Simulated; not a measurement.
**Sn₂S₃: field gradients against cell size**

Reference cell: an entry of the Crystallography Open Database (COD), its atoms then relaxed with PBE in this cell.

```cif
data_Sn2S3
_symmetry_space_group_name_H-M 'Pnma'
_symmetry_Int_Tables_number 62
_cell_length_a 8.8640
_cell_length_b 3.7470
_cell_length_c 14.0200
_cell_angle_alpha 90.000
_cell_angle_beta 90.000
_cell_angle_gamma 90.000
loop_
_atom_site_label
_atom_site_type_symbol
_atom_site_symmetry_multiplicity
_atom_site_Wyckoff_symbol
_atom_site_fract_x
_atom_site_fract_y
_atom_site_fract_z
Sn1 Sn 4 c 0.1663 0.2500 0.9478
Sn5 Sn 4 c 0.4902 0.7500 0.8303
S9 S 4 c 0.2891 0.2500 0.7857
S13 S 4 c 0.9806 0.7500 0.8919
S17 S 4 c 0.3426 0.7500 0.0059
```

One atom of each set is listed.

Computed with an electronic-structure code: DFT, PBE, plane waves and PAW, scalar-relativistic, 420 eV cutoff, Γ-centred 4×9×3 k-points, Fermi–Dirac smearing 0.02 eV.

The cell is scaled uniformly, and the ions relax again at each size.

Q: How do the gradients (10²¹ V/m²) respond?

A: 

| V/V₀ | Sn1 V_zz (η) | Sn5 V_zz (η) | S9 V_zz (η) | S13 V_zz (η) | S17 V_zz (η) |
| --- | --- | --- | --- | --- | --- |
| 0.94 | 1.47 (0.89) | -11.19 (0.75) | 4.92 (0.36) | -2.82 (0.17) | -5.91 (0.71) |
| 0.96 | -1.78 (0.96) | -11.61 (0.75) | 5.02 (0.21) | -3.11 (0.21) | -5.79 (0.79) |
| 0.98 | -2.43 (0.76) | -11.96 (0.73) | 5.17 (0.07) | -3.42 (0.31) | -5.65 (0.84) |
| 1.00 | -2.77 (0.73) | -12.22 (0.73) | 5.27 (0.05) | -3.75 (0.31) | -5.61 (0.90) |
| 1.02 | -3.07 (0.72) | -12.38 (0.73) | 5.35 (0.16) | -4.04 (0.30) | -5.58 (0.95) |
| 1.04 | -3.86 (0.60) | -12.54 (0.69) | 5.58 (0.26) | -4.41 (0.36) | -5.48 (0.97) |
| 1.06 | -4.68 (0.53) | -12.65 (0.65) | 5.77 (0.34) | -4.79 (0.42) | -5.39 (0.99) |

Logarithmic slopes d ln|V_zz|/d ln V over the series, for the sites that change steadily: Sn5 1.0, S9 1.3, S13 4.4, S17 -0.7. Point charges on a uniformly scaled lattice would give −1; atoms that shift within the cell as it changes, and charge that moves in the bonds, make the difference.

Isomer shifts (mm/s, Sn against SnO₂, from the density at the nucleus and a line fitted to measured compounds, good to about 0.1 mm/s) along the series: Sn1: 1.12, 1.12, 1.13, 1.14, 1.14, 1.15, 1.16; Sn5: 3.55, 3.54, 3.53, 3.52, 3.51, 3.50, 3.49.

On S9 the rows don't lie on one smooth curve; each relaxation stops at forces of about 0.02 eV/Å, which can cause such scatter.

Without spin–orbit coupling (the program notes it for Sn) the gradients can shift by some per cent, and by up to a factor of two, as the program warns. On some sites the largest principal value moves to another axis along the series, and the sign of V_zz can flip with it.

Run times: 7 timed runs behind this (inputs of 20 atoms) needed 1.7 to 2.9 min of wall time each (median 2.4 min), on 4 threads of Arm Neoverse V1. Launch command: `dft run input.yaml --threads 4 --pin off --max-ram 8192MiB --backend cpu --events-out ev --progress --plain --runs-dir out`. The hosts were shared, and the program was a development build.
